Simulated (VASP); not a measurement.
# LiBr (P6_3mc) in VASP: further runs

The runs below take LiBr through single point, with PBEsol.

Everything below comes from runs of VASP 6.6.1. Logs are shortened: lines on timing, memory, paths and dates and some standing lists are left out, and cuts for length are marked.

### 1 The crystal as given

The structure is hexagonal, space group P6_3mc (No. 186). Conventional cell: a = 4.140 Å, b = 4.140 Å, c = 6.693 Å, α = 90.00°, β = 90.00°, γ = 120.00°. Li (site symmetry 3m) is surrounded by 4 Br at 2.52 to 2.54 Å. Around Br (site symmetry 3m) lie 4 Li at 2.52 to 2.54 Å.

The cell comes from a database or a generator and needn't be the stable form of this composition.

### 2 Single point, PBEsol

File INCAR:

```
SYSTEM = LiBr
ALGO = Normal ; EDIFF = 1E-6
ENCUT = 520 ; GGA = PS
ISIF = 2 ; ISMEAR = 0
LASPH = .True. ; LCHARG = .False.
LREAL = .False. ; LWAVE = .False.
NBANDS = 18 ; NELM = 100
PREC = Accurate ; SIGMA = 0.05
```

File KPOINTS:

```
k-points
0
Gamma
  9 9 4
  0 0 0
```

File POSCAR:

```
LiBr
1.0
    4.1398709784      0.0000000000      0.0000000000
   -2.0699354892      3.5852334357      0.0000000000
    0.0000000000      0.0000000000      6.6932914900
Li Br
2 2
Direct
    0.6666666667      0.3333333333      0.8768752400
    0.3333333333      0.6666666667      0.3768752400
    0.6666666667      0.3333333333      0.4981227600
    0.3333333333      0.6666666667      0.9981227600
```

Potentials or basis: VASP PAW PBE potentials, release 64 (Li_sv, Br).

Launch:

```sh
$ cat potpaw_PBE.64/Li_sv/POTCAR potpaw_PBE.64/Br/POTCAR > POTCAR
$ mpirun -np 1 vasp_std > vasp.out
```

OUTCAR:

```text
SYSTEM = LiBr
   EDIFF = 1E-6
   ENCUT = 520
   GGA = PS
   ISIF = 2
   ISMEAR = 0
   LASPH = .True.
   LREAL = .False.
   NELM = 100
   PREC = Accurate

 ion  position               nearest neighbor table
   1  0.667  0.333  0.877-   4 2.52   4 2.52   4 2.52   3 2.54
   2  0.333  0.667  0.377-   3 2.52   3 2.52   3 2.52   4 2.54
   3  0.667  0.333  0.498-   2 2.52   2 2.52   2 2.52   1 2.54
   4  0.333  0.667  0.998-   1 2.52   1 2.52   1 2.52   2 2.54

  LATTYP: Found a hexagonal cell.
 ALAT       =     4.1398709784
 C/A-ratio  =     1.6167874615

  Lattice vectors:

 A1 = (   4.1398709784,   0.0000000000,   0.0000000000)
 A2 = (  -2.0699354892,   3.5852334357,   0.0000000000)
 A3 = (   0.0000000000,   0.0000000000,   6.6932914900)

Analysis of symmetry for initial positions (statically):
=====================================================================
 Subroutine PRICEL returns:
 Original cell was already a primitive cell.

 Routine SETGRP: Setting up the symmetry group for a
 hexagonal supercell.

 Subroutine GETGRP returns: Found 12 space group operations
 (whereof  6 operations were pure point group operations)
 out of a pool of 24 trial point group operations.

The static configuration has the point symmetry C_3v.
 The point group associated with its full space group is C_6v.

Analysis of symmetry for dynamics (positions and initial velocities):
=====================================================================
 Subroutine PRICEL returns:
 Original cell was already a primitive cell.

 Routine SETGRP: Setting up the symmetry group for a
 hexagonal supercell.

 Subroutine GETGRP returns: Found 12 space group operations
 (whereof  6 operations were pure point group operations)
 out of a pool of 24 trial point group operations.

The dynamic configuration has the point symmetry C_3v.
 The point group associated with its full space group is C_6v.

 Subroutine INISYM returns: Found 12 space group operations
 (whereof  6 operations are pure point group operations),
 and found     1 'primitive' translations

----------------------------------------------------------------------------------------

                                     Primitive cell

  volume of cell :      99.3445

  direct lattice vectors                    reciprocal lattice vectors
     4.139870978  0.000000000  0.000000000     0.241553422  0.139460933  0.000000000
    -2.069935489  3.585233436  0.000000000     0.000000000  0.278921866  0.000000000
     0.000000000  0.000000000  6.693291490     0.000000000  0.000000000  0.149403324

  length of vectors
     4.139870978  4.139870978  6.693291490     0.278921866  0.278921866  0.149403324

  position of ions in fractional coordinates (direct lattice)
     0.666666667  0.333333333  0.876875240
     0.333333333  0.666666667  0.376875240
     0.666666667  0.333333333  0.498122760
     0.333333333  0.666666667  0.998122760

  ion indices of the primitive-cell ions
   primitive index   ion index
                 1           1
                 2           2
                 3           3
                 4           4

----------------------------------------------------------------------------------------

 KPOINTS: k-points

Automatic generation of k-mesh.
 Grid dimensions read from file:
 generate k-points for:    9    9    4

 Generating k-lattice:

  Cartesian coordinates                     Fractional coordinates (reciprocal lattice)
     0.026839269  0.015495659  0.000000000     0.111111111  0.000000000  0.000000000
     0.000000000  0.030991318  0.000000000     0.000000000  0.111111111  0.000000000
     0.000000000  0.000000000  0.037350831     0.000000000  0.000000000  0.250000000

  Length of vectors
     0.030991318  0.030991318  0.037350831

  Shift w.r.t. Gamma in fractional coordinates (k-lattice)
     0.000000000  0.000000000  0.000000000

 Subroutine IBZKPT returns following result:
 ===========================================

 Found     36 irreducible k-points:

 Following reciprocal coordinates:
            Coordinates               Weight
  0.000000  0.000000  0.000000      1.000000
  0.111111  0.000000  0.000000      6.000000
  0.222222 -0.000000  0.000000      6.000000
  0.333333  0.000000  0.000000      6.000000
  0.444444 -0.000000  0.000000      6.000000
  0.111111  0.111111  0.000000      6.000000
[... 16 lines left out ...]
  0.333333  0.222222  0.250000     24.000000
  0.333333  0.333333  0.250000      4.000000
 [... further k-points ...]
   k-points           NKPTS =     36   k-points in BZ     NKDIM =     36   number of bands    NBANDS=     18
   number of dos      NEDOS =    301   number of ions     NIONS =      4
   total plane-waves  NPLWV =  51200
   dimension x,y,z NGX =    32 NGY =   32 NGZ =   50
   dimension x,y,z NGXF=    64 NGYF=   64 NGZF=  100
   ions per type =               2   2
   NGX,Y,Z   is equivalent  to a cutoff of  12.85, 12.85, 12.42 a.u.
   NGXF,Y,Z  is equivalent  to a cutoff of  25.70, 25.70, 24.84 a.u.
 SYSTEM =  LiBr
   PREC   = accura    normal or accurate (medium, high low for compatibility)
   ISTART =      0    job   : 0-new  1-cont  2-samecut
   ICHARG =      2    charge: 1-file 2-atom 10-const
   ISPIN  =      1    spin polarized calculation?
   LNONCOLLINEAR =      F non collinear calculations
   LSORBIT =      F    spin-orbit coupling
   LASPH  =      T    aspherical Exc in radial PAW
   ENCUT  =  520.0 eV  38.22 Ry    6.18 a.u.   7.70  7.70 12.45*2*pi/ulx,y,z
   NELM   =    100;   NELMIN=  2; NELMDL= -5     # of ELM steps
   EDIFF  = 0.1E-05   stopping-criterion for ELM
   LREAL  =      F    real-space projection
   EDIFFG = 0.1E-04   stopping-criterion for IOM
   NSW    =      0    number of steps for IOM
   IBRION =     -1    ionic relax: 0-MD 1-quasi-New 2-CG
   NFREE  =      0    steps in history (QN), initial steepest desc. (CG)
   ISIF   =      2    stress and relaxation
   ISYM   =      2    0-nonsym 1-usesym 2-fastsym
   POTIM  = 0.5000    time-step for ionic-motion
   TEBEG  =    0.0;   TEEND  =   0.0 temperature during run
   PSTRESS=    0.0 pullay stress
   NELECT =      20.0000    total number of electrons
   NUPDOWN=      -1.0000    fix difference up-down
   EMIN   =  10.00;   EMAX   =-10.00  energy-range for DOS
   EFERMI =   0.00;   METHOD = LEGACY
   ISMEAR =     0;   SIGMA  =   0.05  broadening in eV -4-tet -1-fermi 0-gaus
   EFERMI_NEDOS =   21; number of points for ismear=-14 and -15
   IALGO  =     38    algorithm
   IMIX   =      4    mixing-type and parameters
     AMIX     =   0.40;   BMIX     =  1.00
     AMIX_MAG =   1.60;   BMIX_MAG =  1.00
  volume/ion in A,a.u.               =      24.84       167.60
  Fermi-wavevector in a.u.,A,eV,Ry     =   0.959482  1.813158 12.525601  0.920606
  Thomas-Fermi vector in A             =   2.088682
   LORBIT       =      0    0 simple, 1 ext, 2 COOP (PROOUT), +10 PAW based schemes
   GGA     = PS    functional components
   LHFCALC =     F    Hartree Fock is set to
   AEXX    =    0.0000 exact exchange contribution
   IVDW    =     0    specifies the selected vdW correction
   LEPSILON=     F    determine dielectric tensor
   LRPA    =     F    only Hartree local field effects (RPA)
 non-spin polarized calculation
 Gauss-broadening in eV      SIGMA  =   0.05
  energy-cutoff  :      520.00
  volume of cell :       99.34
 maximum number of plane-waves:      2719
 NGX is ok and might be reduce to    32
   NGX = 15   NGY = 15   NGZ = 25

 number of electron      20.0000006 magnetization

 Free energy of the ion-electron system (eV)
  ---------------------------------------------------
  ext. energy  EPLUGINS =         0.00000000
  ---------------------------------------------------
  free energy    TOTEN  =       -13.81155801 eV

  energy without entropy =      -13.81155801  energy(sigma->0) =      -13.81155801

 E-fermi :  -0.8947     XC(G=0):  -7.6759

 val. band max:       -1.2525388808   @ k =   0.0000   0.0000   0.0000
 cond. band min:       3.5697158772   @ k =   0.0000   0.0000   0.0000
 fundamental gap:      4.8222547580
 Fermi energy:        -0.8946588071

 k-point     1 :       0.0000    0.0000    0.0000
  band No.  band energies     occupation
      1     -44.2740      2.00000
      2     -44.2733      2.00000
      3     -14.1590      2.00000
      4     -13.8934      2.00000
      5      -3.4478      2.00000
      6      -1.6438      2.00000
[... 10 lines left out ...]
     17       8.2756      0.00000
     18       8.8270      0.00000

 k-point     2 :       0.1111    0.0000    0.0000
  band No.  band energies     occupation
      1     -44.2739      2.00000
      2     -44.2732      2.00000
      3     -14.1344      2.00000
      4     -13.8821      2.00000
      5      -3.3803      2.00000
      6      -1.8586      2.00000
[... 10 lines left out ...]
     17       8.5309      0.00000
     18       8.6951      0.00000

 k-point     3 :       0.2222   -0.0000    0.0000
  band No.  band energies     occupation
      1     -44.2737      2.00000
      2     -44.2731      2.00000
      3     -14.0689      2.00000
      4     -13.8553      2.00000
      5      -3.1920      2.00000
      6      -2.3642      2.00000
[... 10 lines left out ...]
     17       8.4556      0.00000
     18       9.1993      0.00000

 k-point     4 :       0.3333    0.0000    0.0000
  band No.  band energies     occupation
      1     -44.2734      2.00000
      2     -44.2730      2.00000
      3     -13.9857      2.00000
      4     -13.8309      2.00000
      5      -3.0207      2.00000
      6      -2.7685      2.00000
[... 10 lines left out ...]
     17       9.0129      0.00000
     18       9.7174      0.00000

 k-point     5 :       0.4444   -0.0000    0.0000
  band No.  band energies     occupation
      1     -44.2733      2.00000
      2     -44.2730      2.00000
      3     -13.9200      2.00000
      4     -13.8246      2.00000
      5      -3.2395      2.00000
      6      -2.7581      2.00000
[... 10 lines left out ...]
     17       9.2113      0.00000
     18      10.3743      0.00000

 k-point     6 :       0.1111    0.1111    0.0000
  band No.  band energies     occupation
      1     -44.2738      2.00000
      2     -44.2731      2.00000
      3     -14.0893      2.00000
      4     -13.8630      2.00000
      5      -3.2513      2.00000
      6      -2.1320      2.00000
[... 10 lines left out ...]
     17       8.5560      0.00000
     18       8.8218      0.00000

 k-point     7 :       0.2222    0.1111    0.0000
  band No.  band energies     occupation
      1     -44.2735      2.00000
      2     -44.2730      2.00000
      3     -14.0145      2.00000
      4     -13.8375      2.00000
      5      -3.0285      2.00000
      6      -2.6306      2.00000
[... 10 lines left out ...]
     17       8.7268      0.00000
     18       9.3461      0.00000

 k-point     8 :       0.3333    0.1111    0.0000
  band No.  band energies     occupation
      1     -44.2733      2.00000
      2     -44.2730      2.00000
      3     -13.9377      2.00000
      4     -13.8239      2.00000
      5      -3.1011      2.00000
      6      -2.7122      2.00000
[... 10 lines left out ...]
     17       9.0528      0.00000
     18       9.6598      0.00000
[... 229 lines left out ...]
     17       8.9149      0.00000
     18       9.2486      0.00000

 k-point    20 :       0.3333    0.1111    0.2500
  band No.  band energies     occupation
      1     -44.2733      2.00000
      2     -44.2730      2.00000
      3     -13.9215      2.00000
      4     -13.8410      2.00000
      5      -3.1538      2.00000
      6      -2.8763      2.00000
[... 10 lines left out ...]
     17       9.3067      0.00000
     18       9.8079      0.00000

 k-point    21 :       0.4444    0.1111    0.2500
  band No.  band energies     occupation
      1     -44.2732      2.00000
      2     -44.2730      2.00000
      3     -13.8890      2.00000
      4     -13.8367      2.00000
      5      -3.2716      2.00000
      6      -2.9518      2.00000
[... 10 lines left out ...]
     17       9.4601      0.00000
     18      10.3093      0.00000

 k-point    22 :       0.2222    0.2222    0.2500
  band No.  band energies     occupation
      1     -44.2733      2.00000
      2     -44.2731      2.00000
      3     -13.9275      2.00000
      4     -13.8418      2.00000
      5      -2.9676      2.00000
      6      -2.9278      2.00000
[... 10 lines left out ...]
     17       8.9501      0.00000
     18       9.5704      0.00000

 k-point    23 :       0.3333    0.2222    0.2500
  band No.  band energies     occupation
      1     -44.2732      2.00000
      2     -44.2730      2.00000
      3     -13.8777      2.00000
      4     -13.8353      2.00000
      5      -3.1173      2.00000
      6      -2.8812      2.00000
[... 10 lines left out ...]
     17       9.3882      0.00000
     18       9.8619      0.00000

 k-point    24 :       0.3333    0.3333    0.2500
  band No.  band energies     occupation
      1     -44.2731      2.00000
      2     -44.2731      2.00000
      3     -13.8467      2.00000
      4     -13.8467      2.00000
      5      -3.0280      2.00000
      6      -2.7865      2.00000
[... 10 lines left out ...]
     17       9.7081      0.00000
     18       9.9177      0.00000

 [... further k-points ...]

------------------------ aborting loop because EDIFF is reached ----------------------------------------

  FORCE on cell =-STRESS in cart. coord.  units (eV):
  Direction    XX          YY          ZZ          XY          YZ          ZX
  --------------------------------------------------------------------------------------
  -------------------------------------------------------------------------------------
  Total       -0.1359636     -0.1359636     -0.2405859      0.0000000      0.0000000      0.0000000
  in kB       -2.1927515     -2.1927515     -3.8800450      0.0000000      0.0000000      0.0000000
  external PRESSURE =      -2.7551826 kB  Pullay stress =       0.0000000 kB

 VOLUME and BASIS-vectors are now :
 -----------------------------------------------------------------------------
  energy-cutoff  :      520.00
  volume of cell :       99.34
      direct lattice vectors                 reciprocal lattice vectors
     4.139870978  0.000000000  0.000000000     0.241553422  0.139460933  0.000000000
    -2.069935489  3.585233436  0.000000000     0.000000000  0.278921866  0.000000000
     0.000000000  0.000000000  6.693291490     0.000000000  0.000000000  0.149403324

 POSITION                                       TOTAL-FORCE (eV/Angst)
 -----------------------------------------------------------------------------------
      2.06994      1.19508      5.86918         0.000000      0.000000     -0.002638
     -0.00000      2.39016      2.52254        -0.000000     -0.000000     -0.002638
      2.06994      1.19508      3.33408         0.000000     -0.000000      0.002638
     -0.00000      2.39016      6.68073        -0.000000      0.000000      0.002638
 -----------------------------------------------------------------------------------
    total drift:                               -0.000000     -0.000001     -0.001043

  FREE ENERGIE OF THE ION-ELECTRON SYSTEM (eV)
  ---------------------------------------------------
  free  energy   TOTEN  =       -13.8115580055 eV

  energy  without entropy=      -13.8115580055  energy(sigma->0) =      -13.81155801
```

Run time: 29 s. Hardware: 1 thread of Intel Xeon 6975P-C (Granite Rapids), shared host; peak memory 0.24 GiB.

What came out:

```yaml
Free_energy: -13.8116 eV
Band_gap_on_the_k_mesh: 4.82 eV, direct
```

Forces in eV/Å, atoms in the order of the input:
```
Li   0.000  0.000 -0.003
Li   0.000  0.000 -0.003
Br   0.000  0.000  0.003
Br   0.000  0.000  0.003
```

Caveat: the cutoff is under 1.25 times the usual one of these potentials, so pressure, stress and relaxed cells hold a basis-set (Pulay) error; the PAW data sets were made with another functional, which shifts forces and pressure a little; an odd mesh through Γ misses points on the zone boundary, where band edges often lie.

(Continued in part 2 of 2.)
